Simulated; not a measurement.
Write the native input for the program that does the following.

| Property | Result |
| --- | --- |
| Task | single point |
| Functional | PBEsol |
| Potentials or basis | built-in PAW |
| Cutoff | 420 eV (not typed: the program's choice for these potentials) |
| k mesh | 7 × 7 × 5 |
| Occupations | fermi-dirac, width 0.05 eV |
| Spin | non-collinear spin, random start |
| Starting moments | [[-0.053, 0.982, 0.968], [-1.631, 0.129, -0.649], [-0.0, 0.0, 0.0], [0.0, -0.0, 0.0]] μB |

CrN:

```xyz
4
Lattice="2.9323 0.0000 0.0000 0.0000 2.9323 0.0000 0.0000 0.0000 4.1347" Properties=species:S:1:pos:R:3 pbc="T T T"
Cr    1.4662    0.0000    1.1159
Cr    0.0000    1.4662    3.0188
N     0.0000    1.4662    0.9716
N     1.4662    0.0000    3.1630
```

The cell is a database's computed one.

These files were run (other wordings do the same):

input.yaml

```yaml
crystal:
  lattice:
    - [2.9323028812, 0.0, 0.0]
    - [0.0, 2.9323028812, 0.0]
    - [0.0, 0.0, 4.134653]
  atoms:
    - { symbol: Cr, position: [0.5, 0.0, 0.26988], spin: 1.38, spin_axis: [-0.053, 0.982, 0.968] }
    - { symbol: Cr, position: [0.0, 0.5, 0.73012], spin: 1.76, spin_axis: [-1.631, 0.129, -0.649] }
    - { symbol: "N", position: [0.0, 0.5, 0.234995] }
    - { symbol: "N", position: [0.5, 0.0, 0.765005] }
hamiltonian:
  xc: pbesol
  pseudopotentials: { kind: paw }
magnetization:
  noncollinear: true
  spin_orbit: false
kpoints:
  mp_grid: { grid: [7, 7, 5] }
scf:
  occupations: { method: fermi_dirac, width: 0.05 }
output:
  forces: true
  stress: true
  eigenvalues: true
```

Potentials or basis: built-in PAW.

The run is started by

```bash
$ dft run input.yaml --threads 2 --pin off --max-ram 5632MiB --backend cpu --events-out ev --progress --plain --runs-dir out
```

Results of the run:

| Item | Value |
| --- | --- |
| Pressure | -14.4 GPa |
| Largest force | 0.326 eV/Å |
| Band gap on the k mesh | none (metal or under the smearing width) |
| Net moment | 0.00 μB per cell |
| Absolute moment | 4.70 μB per cell |

Caveat: the pressure holds a Pulay correction of +0.6 GPa for the finite cutoff; the PAW data sets come from PBE, with cores solved anew for the run's functional, which leaves a small shift of forces and pressure; the starting moments weren't kept.

Run time: 31 s on 2 threads of Arm Neoverse V1, on a shared host, peak memory 0.38 GiB.
